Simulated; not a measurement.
## Notes on Mn₄Al₁₁

```xyz
15
Lattice="5.1486 0.0000 0.0000 -2.3343 8.6634 0.0000 -0.9275 -0.1899 5.0156" Properties=species:S:1:pos:R:3 pbc="T T T"
Al    2.6736    3.1730    0.9038
Al   -0.7869    5.3005    4.1118
Al    0.0000    0.0000    0.0000
Al    3.8605    0.9842    2.4240
Al   -1.9738    7.4893    2.5915
Mn    2.8250    3.3280    3.4980
Mn   -0.9382    5.1455    1.5176
Al    0.0768    2.7740    0.2744
Al    1.8099    5.6995    4.7412
Al    1.6670    0.9270    4.2326
Al    0.2198    7.5465    0.7829
Mn    1.3835    1.0895    1.6734
Mn    0.5033    7.3840    3.3421
Al    0.3074    3.1112    2.8779
Al    1.5794    5.3623    2.1376
```

The numbers come from plane-wave PAW DFT: r2SCAN, no spin polarisation, 500 eV, 4×2×4 (shifted by 0, 0.5, 0 steps) k points, fermi-dirac occupations (width 0.1 eV). Nothing was relaxed.

Question: Is the cell too large or too small?

Answer: The pressure is -10.5 GPa (compression positive), so with the atoms held at these fractions the cell would first shrink. The principal stresses -11.5, -10.5, -9.6 GPa differ, so its shape would change too.

Question: Which atom feels the largest force, and which way?

Answer: The largest is on Mn6 (and as large on other atoms): 0.62 eV/Å, components (-0.07, -0.08, 0.61). It makes 46° with the line to a nearest neighbour, Al8 at 2.44 Å.

Question: Is there a gap?

Answer: It is a metal, with about 5.6 states/eV a cell as the mean within 0.25 eV of the Fermi level, mostly Mn d (84 %).

Question: Is it stable against the elements?

Answer: -0.14 eV an atom against the elements' usual phases (free molecules for gases, crystals otherwise, with no correction for O₂ or N₂), so it is bound against them; other compounds may still compete. Relaxing would lower it.

Origin: a database entry at a rescaled volume. Caveats: no spin polarisation, so a magnetic state may lie lower; the k mesh is coarse if the cell is a metal; atoms or cell far from equilibrium.

The run behind this (15 atoms in its input) took 50 s of wall time on one thread (processor not recorded). The program was a development build.
